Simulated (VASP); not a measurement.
Wanted: the native input for a VASP 6.6.1 run.

| Property | Result |
| --- | --- |
| Task | relaxation of cell and atoms |
| Functional | LDA |
| Potentials or basis | VASP PAW LDA potentials, release 64 (Sr_sv, Mn_pv, P) |
| Cutoff | 600 eV |
| k mesh | 6 × 6 × 3 |
| Occupations | fermi-dirac, width 0.05 eV |
| Spin | collinear spin, ferromagnetic start |
| Starting moments | [0.0, 4.0, 4.0, 0.0, 0.0] μB |
| Further INCAR settings | ALGO = Fast; EDIFF = 1e-06; IBRION = 2; EDIFFG = -0.01; NSW = 60; ISIF = 3 |

The structure of SrMn2P2 lies in POSCAR:

```
SrMn2P2
1.0
    3.8517263772      0.0000000000      0.0000000000
   -1.9258631886      3.3356928911      0.0000000000
    0.0000000000      0.0000000000      7.1257470000
Sr Mn P
1 2 2
Direct
    0.0000000000      0.0000000000      0.0000000000
    0.3333333333      0.6666666667      0.6122260000
    0.6666666667      0.3333333333      0.3877740000
    0.3333333333      0.6666666667      0.2940590000
    0.6666666667      0.3333333333      0.7059410000
```

The cell is a database's computed one.

These files were run (other wordings do the same):

INCAR

```
SYSTEM = SrMn2P2
  PREC = Accurate
  ENCUT = 600
  EDIFF = 1E-6
  ISMEAR = -1
  SIGMA = 0.05
  LREAL = .FALSE.
  LASPH = .TRUE.
  NELM = 120
  ALGO = Fast
  ISIF = 3
  LWAVE = .FALSE.
  LCHARG = .FALSE.
  ISPIN = 2
  MAGMOM = 0 4 4 0 0
  LORBIT = 11
  LMAXMIX = 4
  IBRION = 2
  NSW = 60
  EDIFFG = -0.01
```

KPOINTS

```
Automatic mesh
0
G
  6 6 3
  0 0 0
```

Potentials or basis: VASP PAW LDA potentials, release 64 (Sr_sv, Mn_pv, P).

The run is started by

```console
$ cat potpaw_LDA.64/Sr_sv/POTCAR potpaw_LDA.64/Mn_pv/POTCAR potpaw_LDA.64/P/POTCAR > POTCAR
$ mpirun -np 1 vasp_std > vasp.out
```

Results of the run:

```yaml
Relaxed_volume: 16.71 Å³/atom
Relaxed_cell: a = 3.719 Å, b = 3.719 Å, c = 6.972 Å, α = 90.00°, β = 90.00°, γ = 120.00°
Space_group_after_relaxing_to_0.05_Å: P-3m1 (No. 164)
Energy_gained_by_relaxing: 54.2 meV/atom
Ionic_steps: 12
Pressure_after_relaxing: 0.0 GPa
Largest_force_after_relaxing: 0.007 eV/Å
Band_gap_on_the_k_mesh: none (metal or under the smearing width)
Net_moment: 2.38 μB per cell
Site_moments: Sr -0.01; Mn +1.21; P -0.05 μB
Valence_electrons_inside_the_program's_atomic_spheres: Sr 8.14; Mn 12.02; P 2.58
```

Caveat: the moment fell far below its start of 4 μB, so a state of higher moment may lie lower in energy; only a ferromagnetic start was run, and an antiferromagnetic order may lie lower in energy.

Run time: 16 min on 1 thread of Intel(R) Xeon(R) Platinum 8259CL CPU @ 2.50GHz (Skylake/Cascade Lake) (shared host), peak memory 0.29 GiB.
